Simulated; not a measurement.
Input and command of a calculation (plane waves; scalar-relativistic PAW potentials unless the input names others):

```yaml
crystal:
  lattice:
    - [0.0, 2.35976, 2.35976]
    - [2.35976, 0.0, 2.35976]
    - [2.35976, 2.35976, 0.0]
  atoms:
    - { symbol: B, position: [0.0, 0.0, 0.0] }
    - { symbol: P, position: [0.75, 0.75, 0.75] }
basis:
  ecutwfc: 420
kpoints:
  mp_grid: { grid: [10, 10, 10] }
hamiltonian:
  xc: lda
scf:
  max_iter: 80
output:
  forces: true
  eigenvalues: true
  stress: true
```

```bash
dft run input.yaml --threads 1 --pin off --max-ram 2560MiB --backend cpu --events-out ev --progress --plain --runs-dir out
```

Task: What is wrong with this input?

Result: The program refuses it, because of no occupation method (scf.occupations: {"method": "gaussian", "width": 0.05} → not typed). With the sound run's settings it is accepted.

Abridged log:
```
Error: YAML parse error: `scf.occupations.method` is required: fixed only where the cell keeps a band gap throughout the run, explicit beside scf.occupations.values (under evaluate: without them), else a smearing such as fermi_dirac (scf.occupations.width is optional; its entry in the input reference gives the default)
```